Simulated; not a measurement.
Crystal: TaS2.

```xyz
6
Lattice="3.3385 0.0000 0.0000 -1.6693 2.8912 0.0000 0.0000 0.0000 12.5511" Properties=species:S:1:pos:R:3 pbc="T T T"
Ta    0.0000    0.0000    9.4133
Ta    0.0000    0.0000    3.1378
S     0.0000    1.9275    4.6874
S     1.6693    0.9637   10.9630
S     1.6693    0.9637    7.8637
S     0.0000    1.9275    1.5881
```

The cell is a database's computed one.

* Program: an electronic-structure code
* Task: relaxation of cell and atoms
* Functional: revPBE
* Dispersion: D3(BJ)
* Potentials or basis: built-in PAW
* Cutoff: 420 eV (not typed: the program's choice for these potentials)
* k mesh: 9 × 9 × 3
* Occupations: fermi-dirac, width 0.05 eV
* Spin: no spin polarisation

At the start: volume 20.19 Å³/atom.

Question: How do energy, volume and symmetry change on relaxing?

Answer: It ends after 7 steps and the volume is 17.61 Å³/atom (-12.8 %); space group P6_3/mmc (No. 194, to 0.05 Å).

Step by step:
| step | energy change (eV) | largest force (eV/Å) | volume (Å³) |
| --- | --- | --- | --- |
| 1 | 0.0000 | 0.2915 | 121.15 |
| 2 | -0.1024 | 0.4398 | 106.45 |
| 3 | -0.2674 | 0.3130 | 105.06 |
| 4 | -0.2768 | 0.0893 | 106.39 |
| 5 | -0.2787 | 0.0064 | 105.49 |
| 6 | -0.2787 | 0.0003 | 105.65 |
| 7 | -0.2772 | 0.0006 | 105.65 |

Final structure:
```yaml
crystal:
  lattice:
    - [3.28023, 0.00000, 0.00000]
    - [-1.64011, 2.84076, 0.00000]
    - [0.00000, 0.00000, 11.33831]
  atoms:
    - { symbol: Ta, position: [0.00000, 0.00000, 0.75000] }
    - { symbol: Ta, position: [0.00000, 0.00000, 0.25000] }
    - { symbol: S, position: [0.33333, 0.66667, 0.38825] }
    - { symbol: S, position: [0.66667, 0.33333, 0.88825] }
    - { symbol: S, position: [0.66667, 0.33333, 0.61175] }
    - { symbol: S, position: [0.33333, 0.66667, 0.11175] }
```

Caveat: the plane-wave basis is chosen anew once the cell has moved, so the energies of steps on either side of that aren't comparable; the PAW data sets come from PBE, with cores solved anew for the run's functional, which leaves a small shift of forces and pressure.

The revPBE+D3(BJ) cell relaxation behind this (6 atoms in its input) took 37 s of wall time on 2 threads of Intel Xeon at 2.5 GHz (Skylake/Cascade Lake), with a peak memory of 0.46 GiB. The command was `dft run input.yaml --threads 2 --pin off --max-ram 5632MiB --backend cpu --events-out ev --progress --plain --runs-dir out`. The host was shared with other jobs. The program was a development build.
